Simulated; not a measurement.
**TaRu: further runs on the relaxed cell**

The task, for TaRu: see whether it has a gap, which orbitals make up the states near it and how charge is shared, compare with the cell as listed and measure the bulk modulus from energies at several volumes.

Computed with an electronic-structure code (DFT PBE, scalar-relativistic, plane waves, PAW, unless a step's input says otherwise).

1 further run of the same task is left out (set aside as unsound or not needed).

## 1. The structure to begin with

The structure is tetragonal, space group P4/mmm (No. 123). Conventional cell: a = 3.056 Å, b = 3.056 Å, c = 3.423 Å, α = 90.00°, β = 90.00°, γ = 90.00°. Ta (site symmetry 4/mmm) is surrounded by 8 Ru at 2.76 Å and 4 Ta at 3.06 Å. Ru (site symmetry 4/mmm) has 8 Ta at 2.76 Å and 4 Ru at 3.06 Å as nearest neighbours.

Coordinates:

```cif
data_structure
_symmetry_space_group_name_H-M 'P4/mmm'
_symmetry_Int_Tables_number 123
_cell_length_a 3.0563
_cell_length_b 3.0563
_cell_length_c 3.4226
_cell_angle_alpha 90.000
_cell_angle_beta 90.000
_cell_angle_gamma 90.000
_cell_volume 31.97
loop_
_atom_site_label
_atom_site_type_symbol
_atom_site_symmetry_multiplicity
_atom_site_Wyckoff_symbol
_atom_site_fract_x
_atom_site_fract_y
_atom_site_fract_z
_atom_site_occupancy
Ta1 Ta 1 d 0.50000 0.50000 0.50000 1
Ru1 Ru 1 a 0.00000 0.00000 0.00000 1
```

It is the result of an earlier relaxation at this level (volume 15.99 Å³/atom; gap on the mesh: none (metal)).

## 2. Electronic structure at the relaxed geometry

input.yaml

```yaml
crystal:
  lattice:
    - [3.0563393351, 0.0, 0.0]
    - [0.0, 3.0563393351, 0.0]
    - [0.0, 0.0, 3.4225963278]
  atoms:
    - { symbol: Ta, position: [0.5, 0.5, 0.5] }
    - { symbol: Ru, position: [0.0, 0.0, 0.0] }
basis:
  ecutwfc: 420
kpoints:
  mp_grid: { grid: [14, 14, 12] }
  band_path:
    path:
      - [[0.0, 0.0, 0.0], [0.0, 0.5, 0.0], [0.5, 0.5, 0.0], [0.0, 0.0, 0.0], [0.0, 0.0, 0.5], [0.0, 0.5, 0.5], [0.5, 0.5, 0.5], [0.0, 0.0, 0.5]]
      - [[0.0, 0.5, 0.0], [0.0, 0.5, 0.5]]
      - [[0.5, 0.5, 0.0], [0.5, 0.5, 0.5]]
    npoints: 14
hamiltonian:
  xc: pbe
scf:
  occupations: { method: gaussian, width: 0.1 }
  n_extra_bands: 6
output:
  forces: true
  stress: true
  eigenvalues: true
  populations: true
  dos: { projected: true, de: 0.02, nscf_kmesh: { grid: [21, 21, 18] } }
  bader: true
  write_density: true
  write_potential: true
  elf: true
  volumetric_format: npy
```

Started as:

```sh
> dft run input.yaml --threads 1 --pin off --max-ram 2560MiB --backend cpu --events-out ev --progress --plain --runs-dir out
```

Output:

```text
Warning: RAYON_NUM_THREADS=1 ignored (pool sized by the plan → 1); use --threads N
scf.n_extra_bands = 6 over 15 filled bands (N_el = 29.0): the run solves 21 bands
Engine: dft, x86_64-unknown-linux-gnu
Pseudopotentials: kind: paw
Pseudopotential: Ta, paw, valence charge 13, recommended cutoff 420 eV (normal), Ta.paw
Pseudopotential: Ru, paw, valence charge 16, recommended cutoff 420 eV (normal), Ru.paw
Functional definition: PBE
  parameter kappa = 0.804
  parameter beta = 0.06672455060314922
  exchange = pbe_x(kappa = kappa, mu = beta*pi^2/3)
  correlation = pbe_c(beta = beta)
Crystal: 2 atoms, lattice volume = 31.971 Å³
Basis set: ecut = 420 eV, 643 PW (Γ), exchange–correlation on 48×48×48 points (8 copies of the dense FFT grid, shifted against one another)
Bands: 21, of which v1, the nominal top of the filled ones, is band 15 counted from 1 (14 counted from 0)
Symmetry: 16 space group operations
Space group: P4/mmm (ITA 123), of the structure as read, at distance tolerance 3.2e-5 Å
k-points: 252 of 2352
Non-local potential: Ta, projectors of the file, l = 0: 3, l = 1: 2, l = 2: 2, l = 3: 1
Non-local potential: Ru, projectors of the file, l = 0: 3, l = 1: 2, l = 2: 2, l = 3: 1
PAW form: soft (Blöchl's): semilocal exchange-correlation on the pseudo side does not see the compensation charge
PAW one-centre angular grid: Ta, 590 points (default); XC on 64 Gauss nodes
PAW one-centre angular grid: Ru, 590 points (default); XC on 64 Gauss nodes
Initial density: superposition of atomic densities (neutral atoms: chi_scale 0, normalization atom), corrected by the library's trained network
Initial wavefunctions: pseudopotential atomic-orbital guess
Functional: x = pbe(κ = 0.804, μ = 0.2195149727645171), c = pbe(β = 0.06672455060314922)
SCF iter   1: F=—  HF=-15811.563571 eV  |F-HF|=—  |Δ(HF+E_count)|=         —  Δρ=4.23e-3  dr2=7.39e-3  ethr=1.77e-3  ⟨swp⟩=5.1  Hψ=24744  notcnv=0  defer=4
preconditioner: auto → none  [metal: Δε(μ)=0.024 eV  Ē_g=7.432 eV  σ=0.100 eV  W_gap=0.13  n_scr=6 (ndim 8)  ℏωp=23.7 eV  f_vac=0.000  D(μ)=1.63/eV (n_scr^D=18)  sad-step TF]
SCF iter   2: F=—  HF=-15811.563361 eV  |F-HF|=—  |Δ(HF+E_count)|=   2.11e-4  Δρ=3.16e-3  dr2=5.30e-3  ethr=2.55e-5  ⟨swp⟩=2.0  Hψ=8073  notcnv=0  defer=4
SCF iter   3: F=—  HF=-15811.562744 eV  |F-HF|=—  |Δ(HF+E_count)|=   6.16e-4  Δρ=7.54e-4  dr2=8.55e-5  ethr=1.83e-5  ⟨swp⟩=1.0  Hψ=5014  notcnv=0  defer=4
SCF iter   4: F=—  HF=-15811.562760 eV  |F-HF|=—  |Δ(HF+E_count)|=   1.63e-5  Δρ=3.31e-4  dr2=3.99e-5  ethr=2.95e-7  ⟨swp⟩=2.0  Hψ=8654  notcnv=0  defer=4
SCF iter   5: F=—  HF=-15811.562757 eV  |F-HF|=—  |Δ(HF+E_count)|=   3.68e-6  Δρ=4.95e-5  dr2=5.46e-7  ethr=1.38e-7  ⟨swp⟩=1.6  Hψ=6366  notcnv=0  defer=4
SCF iter   6: F=-15811.562757 eV  HF=-15811.562757 eV  |F-HF|=1.05e-8  |Δ(HF+E_count)|=   5.27e-8  Δρ=6.46e-6  dr2=1.40e-8  ethr=3.45e-10  ⟨swp⟩=11.1  Hψ=35040  notcnv=0
SCF 1 converged in 6 iterations: F = -15811.562757 eV  dr2 = 1.40e-8
NSCF: frozen V_eff on 129 k-points
NSCF: frozen V_eff on 660 k-points
SCF converged after 6 iterations
Free energy (F): -15811.562757 eV
Harris-Foulkes:  -15811.562757 eV  (|F-HF|=1.05e-8)
Internal energy: -15811.554505 eV  (E = F + TS)
E sigma→0 (E₀):  -15811.558631 eV
Entropy (-TS):   -0.008252 eV (-4.126 meV/atom)
Fermi energy:    21.117247 eV
--- Per-component energies (eV) ---
  E_band       = -179.042826
  E_kinetic    = 879.792983
  E_local      = -1943.113026  (includes V_loc(G=0)·N_el)
  E_nonlocal   = 357.247278
  E_hartree    = 652.540933
  E_xc         = -409.146156
  E_vxc        = -443.418478  (∫ρ·V_xc dr)
  E_paw        = -11857.290135  (= ΣΔE_a)
  E_vpaw       = -334.636649  (= ΣTr[D̂ρ^β])
  E_aug_tail   = -0.000020  (compensation charges beyond the density's cutoff)
  E_ewald      = -3491.586363
  E_smearing   = -0.008252  (= −TS)
  E_closure    = -0.000000  (closes the sum)
  Σ components = -15811.562757   (vs F -15811.562757, Δ=0.00e0)
--- Forces (eV/Å), atoms counted from 1 ---
  atom   1  Ta     0.00000000     0.00000000     0.00000000
  atom   2  Ru    -0.00000000     0.00000000     0.00000000
  max |Σ_I F_I| component: 3.16e-30 eV/Å
--- Stress (GPa, compression-positive) ---
       -0.002846       0.000000       0.000000
        0.000000      -0.002846       0.000000
        0.000000       0.000000       0.000972
  P = ⅓ Tr σ = -0.0016 GPa (-0.016 kbar)
--- Band table (eV; the first three rows and the last of 252) ---
  k-point 0: bands = ["-51.7581", "-47.2706", "-21.7531", "-21.7156", "-21.7156", "-13.6989", "-13.5560", "-13.5560", "12.5579", "15.3982", "15.6303", "18.8271", "18.8271", "19.7201", "21.5320", "22.9448", "25.4198", "25.5266", "25.5266", "27.4248", "30.4606"]
  k-point 1: bands = ["-51.7578", "-47.2705", "-21.7550", "-21.7149", "-21.7149", "-13.7110", "-13.5567", "-13.5567", "12.6890", "15.4866", "15.6954", "18.8488", "18.8488", "19.7553", "21.3765", "22.9188", "25.1593", "25.1593", "25.3446", "27.0400", "30.9735"]
  k-point 2: bands = ["-51.7569", "-47.2704", "-21.7603", "-21.7130", "-21.7130", "-13.7442", "-13.5587", "-13.5587", "13.0714", "15.7317", "15.8884", "18.9154", "18.9154", "19.8555", "20.9475", "22.8074", "24.3578", "24.3578", "25.1372", "26.1347", "32.2068"]
  k-point 251: bands = ["-51.7305", "-47.2264", "-21.8473", "-21.8473", "-21.7549", "-13.9559", "-13.9559", "-13.7876", "17.3224", "17.7808", "17.7808", "17.9599", "18.6452", "18.6452", "20.7946", "21.4843", "24.7869", "26.2806", "28.7081", "29.7509", "30.5573"]
--- Löwdin populations: 2 sites ---
  site symbol       q [e]
     0     Ta     12.6720
     1     Ru     16.1106
  spilling = 0.007495 (of n_electrons = 29.000000)
--- Bader charges: 2 sites ---
  site symbol  charge [e]  shift [e]
     0     Ta      1.0961     0.0011
     1     Ru     -1.0961     0.0011
  estimated error of the sums over rays = 6.8e-4 e
```

Wall time 29 s (1 thread of Intel Xeon 6975P-C (Granite Rapids), shared host); peak memory 0.56 GiB.

Site by site:

| atom | Löwdin electrons | Bader charge (e) | Bader volume (Å³) |
| --- | --- | --- | --- |
| Ta1 | 12.67 | +1.10 | 14.0 |
| Ru2 | 16.11 | -1.10 | 18.0 |

The Löwdin counts miss 0.22 of the 29 electrons, which the atomic orbitals do not span, so they are no charges.

bands.tsv at the labelled points (eV, zero at the Fermi level; the bands nearest the Fermi level):

| point | band 12 | band 13 | band 14 | band 15 | band 16 | band 17 | band 18 | band 19 |
| --- | --- | --- | --- | --- | --- | --- | --- | --- |
| Γ | -2.29 | -2.29 | -1.40 | 0.41 | 1.83 | 4.30 | 4.41 | 4.41 |
| X | -2.55 | -1.95 | -1.92 | -1.15 | -0.68 | 0.55 | 1.72 | 2.45 |
| M | -4.48 | 0.33 | 1.22 | 1.40 | 1.40 | 3.04 | 4.61 | 4.61 |
| Γ | -2.29 | -2.29 | -1.40 | 0.41 | 1.83 | 4.30 | 4.41 | 4.41 |
| Z | -2.46 | -1.73 | -1.73 | -0.76 | 0.01 | 0.89 | 0.89 | 2.95 |
| R | -3.30 | -0.85 | 0.54 | 0.62 | 0.63 | 1.03 | 4.24 | 4.25 |
| A | -3.16 | -2.47 | -2.47 | -0.32 | 0.37 | 3.67 | 5.16 | 7.59 |
| Z | -2.46 | -1.73 | -1.73 | -0.76 | 0.01 | 0.89 | 0.89 | 2.95 |
| X | -2.55 | -1.95 | -1.92 | -1.15 | -0.68 | 0.55 | 1.72 | 2.45 |
| R | -3.30 | -0.85 | 0.54 | 0.62 | 0.63 | 1.03 | 4.24 | 4.25 |
| M | -4.48 | 0.33 | 1.22 | 1.40 | 1.40 | 3.04 | 4.61 | 4.61 |
| A | -3.16 | -2.47 | -2.47 | -0.32 | 0.37 | 3.67 | 5.16 | 7.59 |

States per cell in windows of 1 eV, from dos.tsv and pdos.tsv (zero at the Fermi level):

```csv
from,to,total,Ta 6s,Ta 5d,Ru 5s,Ru 4d
-8,-7,0.15,0.07,0.00,0.06,0.00
-7,-6,0.31,0.13,0.02,0.11,0.02
-6,-5,1.52,0.30,0.42,0.15,0.61
-5,-4,2.40,0.08,0.82,0.15,1.31
-4,-3,2.79,0.01,0.80,0.04,1.88
-3,-2,3.18,0.08,0.82,0.11,2.08
-2,-1,1.45,0.08,0.37,0.05,0.86
-1,0,1.17,0.04,0.49,0.04,0.53
0,1,2.46,0.05,1.34,0.03,0.97
1,2,2.49,0.02,1.46,0.11,0.78
2,3,1.19,0.03,0.84,0.06,0.22
3,4,1.69,0.06,1.22,0.04,0.31
4,5,1.01,0.07,0.65,0.04,0.19
5,6,0.71,0.18,0.24,0.06,0.05
```

Below -8 eV lie 16 or so more states.

Density in a lattice plane of the grid's cell (edges 3.06 and 3.42 Å, at 0.000 of the third edge), which holds Ru.

Ten even steps from ' ' (0.21 e/Å³) to '@' (10.12 e/Å³):
```
@@@@%%**==::..                  ..::==**%%@@
%%####++--::                      ::--++####
++++==--::..                      ..::--==++
--::::....                          ....::::
......                                  ....
                                            
                                            
                                            
                                            
                                            
                                            
                                            
                                            
                                            
......                                  ....
--::::....                          ....::::
++++==--::..                      ..::--==++
%%####++--::                      ::--++####
@@@@%%**==::..                  ..::==**%%@@
@@@@%%##++::..                  ..::++##%%@@
```
Columns run along the first of these edges and rows up along the second, over one cell in 22 and 20 even steps from the bottom left corner. Atoms in the plane (fractional): Ru at (0.00, 0.00).

ELF in the same plane.

Ten even steps from ' ' (0.14) to '@' (0.66):
```
--++##@@@@**--..  ::--==--::  ..--**@@@@##++
##%%@@@@@@**--....::==++==::....--**@@@@@@%%
@@@@@@@@##==::..::--==++==--::..::==##@@@@@@
######**++--::::--==++**++==--::::--++**####
======----::----==++******++==----::----====
....::::::----==++++******++++==----::::::..
......::--====++++++++++++++++++====--::....
::::::--====++++++==========++++++====--::::
------==============------==============----
----==============----------==============--
------==============------==============----
::::::--====++++++==========++++++====--::::
......::--====++++++++++++++++++====--::....
....::::::----==++++******++++==----::::::..
======----::----==++******++==----::----====
######**++--::::--==++**++==--::::--++**####
@@@@@@@@##==::..::--==++==--::..::==##@@@@@@
##%%@@@@@@**--....::==++==::....--**@@@@@@%%
--++##@@@@**--..  ::--==--::  ..--**@@@@##++
  ::**%%@@##==..  ..--==--..  ..==##@@%%**::
```
Columns run along the first of these edges and rows up along the second, over one cell in 22 and 20 even steps from the bottom left corner. Atoms in the plane (fractional): Ru at (0.00, 0.00).

Both are smooth fields of the valence electrons: close to the nuclei they are not physical.

Maxima of ELF outside the ion cores: 0.48 between the atoms, 1.7 Å from Ta.

## 3. Back to the database's cell

input.yaml

```yaml
crystal:
  lattice:
    - [3.053, 0.0, 0.0]
    - [0.0, 3.053, 0.0]
    - [0.0, 0.0, 3.389]
  atoms:
    - { symbol: Ta, position: [0.5, 0.5, 0.5] }
    - { symbol: Ru, position: [0.0, 0.0, 0.0] }
basis:
  ecutwfc: 420
kpoints:
  mp_grid: { grid: [14, 14, 12] }
hamiltonian:
  xc: pbe
scf:
  occupations: { method: gaussian, width: 0.1 }
output:
  forces: true
  stress: true
  eigenvalues: true
  populations: true
```

Started as:

```sh
> dft run input.yaml --threads 1 --pin off --max-ram 2560MiB --backend cpu --events-out ev --progress --plain --runs-dir out
```

Output, shortened:

```text
Warning: RAYON_NUM_THREADS=1 ignored (pool sized by the plan → 1); use --threads N
[...]
[... 4 set-up lines as earlier in the session ...]
[...]
Crystal: 2 atoms, lattice volume = 31.588 Å³
Basis set: ecut = 420 eV, 643 PW (Γ), exchange–correlation on 48×48×48 points (8 copies of the dense FFT grid, shifted against one another)
Bands: 19, of which v1, the nominal top of the filled ones, is band 15 counted from 1 (14 counted from 0)
[... 2 set-up lines as earlier in the session ...]
k-points: 252 of 2352
[...]
SCF iter   1: F=—  HF=-15811.557684 eV  |F-HF|=—  |Δ(HF+E_count)|=         —  Δρ=3.94e-3  dr2=5.67e-3  ethr=1.77e-3  ⟨swp⟩=5.0  Hψ=20033  notcnv=0
[...]
SCF converged after 7 iterations
Free energy (F): -15811.558114 eV
[...]
E sigma→0 (E₀):  -15811.554132 eV
Entropy (-TS):   -0.007964 eV (-3.982 meV/atom)
Fermi energy:    21.454258 eV
[...]
--- Forces (eV/Å), atoms counted from 1 ---
  atom   1  Ta     0.00000000     0.00000000     0.00000000
  atom   2  Ru     0.00000000     0.00000000     0.00000000
[...]
--- Stress (GPa, compression-positive) ---
        2.556957       0.000000       0.000000
        0.000000       2.556957       0.000000
        0.000000       0.000000       4.234940
  P = ⅓ Tr σ = 3.1163 GPa (31.163 kbar)
--- Band table (eV; the first three rows and the last of 252) ---
  k-point 0: bands = ["-51.4813", "-46.9379", "-21.4735", "-21.4453", "-21.4453", "-13.3680", "-13.2293", "-13.2293", "12.7952", "15.6068", "15.8207", "19.0941", "19.0941", "19.9363", "21.9023", "23.2494", "25.7866", "25.8914", "25.8914"]
[...]
--- Löwdin populations: 2 sites ---
  site symbol       q [e]
     0     Ta     12.6776
     1     Ru     16.1070
  spilling = 0.007426 (of n_electrons = 29.000000)
```

Run time: 5.3 s. Hardware: 1 thread of Intel Xeon 6975P-C (Granite Rapids), shared host; peak memory 0.45 GiB.

By site:

| atom | Löwdin electrons |
| --- | --- |
| Ta1 | 12.68 |
| Ru2 | 16.11 |

The Löwdin counts miss 0.22 of the 29 electrons, which the atomic orbitals do not span, so they are no charges.

## 4. The cell scaled to 0.97 of its volume

input.yaml: that of step 3 with these lines changed.

```diff
@@ -2,5 +2,5 @@
   lattice:
-    - [3.053, 0.0, 0.0]
-    - [0.0, 3.053, 0.0]
-    - [0.0, 0.0, 3.389]
+    - [3.0254651097, 0.0, 0.0]
+    - [0.0, 3.0254651097, 0.0]
+    - [0.0, 0.0, 3.3880222839]
   atoms:
@@ -20,2 +20,6 @@
   eigenvalues: true
-  populations: true
+relax:
+  adjacent_minimum: "off"
+  f_tol: 0.01
+  max_steps: 30
+  cell: { stress_tol: 0.1, fix: [volume] }
```

Started as:

```sh
> dft run input.yaml --threads 1 --pin off --max-ram 2560MiB --backend cpu --events-out ev --progress --plain --runs-dir out
```

Output, shortened:

```text
Warning: RAYON_NUM_THREADS=1 ignored (pool sized by the plan → 1); use --threads N
[...]
[... 4 set-up lines as earlier in the session ...]
[...]
Crystal: 2 atoms, lattice volume = 31.012 Å³
Basis set: ecut = 420 eV, 595 PW (Γ), exchange–correlation on 48×48×48 points (8 copies of the dense FFT grid, shifted against one another)
Bands: 19, of which v1, the nominal top of the filled ones, is band 15 counted from 1 (14 counted from 0)
[... 1 set-up line as earlier in the session ...]
Space group: P4/mmm (ITA 123), of the structure as read, at distance tolerance 3.1e-5 Å
k-points: 252 of 2352
[...]
SCF iter   1: F=—  HF=-15811.538829 eV  |F-HF|=—  |Δ(HF+E_count)|=         —  Δρ=4.32e-3  dr2=7.76e-3  ethr=1.77e-3  ⟨swp⟩=5.0  Hψ=20243  notcnv=0
[...]
  atom   1  Ta     0.00000000     0.00000000     0.00000000
  atom   2  Ru    -0.00000000    -0.00000000     0.00000000
[...]
--- Stress (GPa, compression-positive) ---
        8.245870       0.000000       0.000000
        0.000000       8.245870       0.000000
        0.000000       0.000000       8.173509
  P = ⅓ Tr σ = 8.2218 GPa (82.218 kbar)
--- Band table (eV; the first three rows and the last of 252) ---
  k-point 0: bands = ["-51.0377", "-46.4360", "-21.0477", "-20.9959", "-20.9959", "-12.8780", "-12.7227", "-12.7227", "13.1626", "15.9091", "16.1543", "19.4924", "19.4924", "20.4283", "22.2973", "23.7752", "26.3587", "26.4741", "26.4741"]
[...]
--- Relaxed structure (1 steps of the walk, 1 accepted, 1 SCFs on fresh bases) ---
  F+E_penalty+E_count = -15811.53880591 eV   max|allowed force component| = 1.381e-30 eV/Å   (the final SCF, on the basis selected at the relaxed cell)
  cell:  # Å, volume = 31.0121 Å³
    - [3.0254651097, 0.0, 0.0]
    - [0.0, 3.0254651097, 0.0]
    - [0.0, 0.0, 3.3880222839]
  atoms:
    - { symbol: Ta, position: [0.5, 0.5, 0.49999999999999994] }
    - { symbol: Ru, position: [0.0, 0.0, 0.0] }
```

It took 10 s on 1 thread of Intel Xeon 6975P-C (Granite Rapids), shared host; peak memory 0.47 GiB.

Step by step:

| step | E - E(step 1) (eV/cell) | largest force component (eV/Å) | pressure (GPa) | volume (Å³) |
| --- | --- | --- | --- | --- |
| 1 | 0.0000 | 0.0000 | 8.22 | 31.01 |
| 2 | 0.0000 | 0.0000 | 8.22 | 31.01 |

Step 1 is the start. Step 2 repeats the geometry before it on a plane-wave basis chosen anew for that cell, so its energy need not be comparable with the rows above.

|  | before | after | change |
| --- | --- | --- | --- |
| a (Å) | 3.025 | 3.025 | 0.0 % |
| b (Å) | 3.025 | 3.025 | 0.0 % |
| c (Å) | 3.388 | 3.388 | 0.0 % |
| volume (Å³/atom) | 15.51 | 15.51 | 0.0 % |
| shortest distance (Å) | 2.729 | 2.729 | 0.0 % |
| space group (0.01 Å) | P4/mmm | P4/mmm | same |

The run keeps the 16 symmetry operations of the start, so it could not have lowered the symmetry.

## 5. Point at V/V0 = 1.03

input.yaml: that of step 4 with these lines changed.

```diff
@@ -2,5 +2,5 @@
   lattice:
-    - [3.0254651097, 0.0, 0.0]
-    - [0.0, 3.0254651097, 0.0]
-    - [0.0, 0.0, 3.3880222839]
+    - [3.0866020887, 0.0, 0.0]
+    - [0.0, 3.0866020887, 0.0]
+    - [0.0, 0.0, 3.4564856241]
   atoms:
```

Started as:

```sh
> dft run input.yaml --threads 1 --pin off --max-ram 2560MiB --backend cpu --events-out ev --progress --plain --runs-dir out
```

Output, shortened:

```text
Warning: RAYON_NUM_THREADS=1 ignored (pool sized by the plan → 1); use --threads N
[...]
[... 4 set-up lines as earlier in the session ...]
[...]
Crystal: 2 atoms, lattice volume = 32.930 Å³
Basis set: ecut = 420 eV, 643 PW (Γ), exchange–correlation on 48×48×48 points (8 copies of the dense FFT grid, shifted against one another)
Bands: 19, of which v1, the nominal top of the filled ones, is band 15 counted from 1 (14 counted from 0)
[... 2 set-up lines as earlier in the session ...]
k-points: 252 of 2352
[...]
SCF iter   1: F=—  HF=-15811.540919 eV  |F-HF|=—  |Δ(HF+E_count)|=         —  Δρ=4.54e-3  dr2=8.65e-3  ethr=1.77e-3  ⟨swp⟩=5.0  Hψ=19928  notcnv=0
[...]
  atom   2  Ru     0.00000000     0.00000000     0.00000000
[...]
--- Stress (GPa, compression-positive) ---
       -7.048715       0.000000       0.000000
        0.000000      -7.048715       0.000000
        0.000000       0.000000      -6.936805
  P = ⅓ Tr σ = -7.0114 GPa (-70.114 kbar)
--- Band table (eV; the first three rows and the last of 252) ---
  k-point 0: bands = ["-52.4387", "-48.0625", "-22.4203", "-22.3955", "-22.3955", "-14.4777", "-14.3458", "-14.3458", "11.9924", "14.9130", "15.1329", "18.1977", "18.1977", "19.0507", "20.8075", "22.1596", "24.5328", "24.6317", "24.6317"]
[...]
--- Relaxed structure (1 steps of the walk, 1 accepted, 1 SCFs on fresh bases) ---
  F+E_penalty+E_count = -15811.54120582 eV   max|allowed force component| = 1.081e-28 eV/Å   (the final SCF, on the basis selected at the relaxed cell)
  cell:  # Å, volume = 32.9303 Å³
    - [3.0866020887, 0.0, 0.0]
    - [0.0, 3.0866020887, 0.0]
    - [0.0, 0.0, 3.4564856241]
  atoms:
    - { symbol: Ta, position: [0.5000000000000001, 0.5000000000000001, 0.5] }
    - { symbol: Ru, position: [0.0, 0.0, 0.0] }
```

It took 11 s on 1 thread of Intel Xeon 6975P-C (Granite Rapids), shared host; peak memory 0.47 GiB.

Relaxation path:

```csv
step,E - E(step 1) (eV/cell),largest force component (eV/Å),pressure (GPa),volume (Å³)
1,0.0000,0.0000,-7.01,32.93
2,0.0000,0.0000,-7.01,32.93
```

Step 1 is the start. Step 2 repeats the geometry before it on a plane-wave basis chosen anew for that cell, so its energy need not be comparable with the rows above.

|  | before | after | change |
| --- | --- | --- | --- |
| a (Å) | 3.087 | 3.087 | 0.0 % |
| b (Å) | 3.087 | 3.087 | 0.0 % |
| c (Å) | 3.456 | 3.456 | 0.0 % |
| volume (Å³/atom) | 16.47 | 16.47 | 0.0 % |
| shortest distance (Å) | 2.784 | 2.784 | 0.0 % |
| space group (0.01 Å) | P4/mmm | P4/mmm | same |

The run keeps the 16 symmetry operations of the start, so it could not have lowered the symmetry.

[end of part 1 of 2]
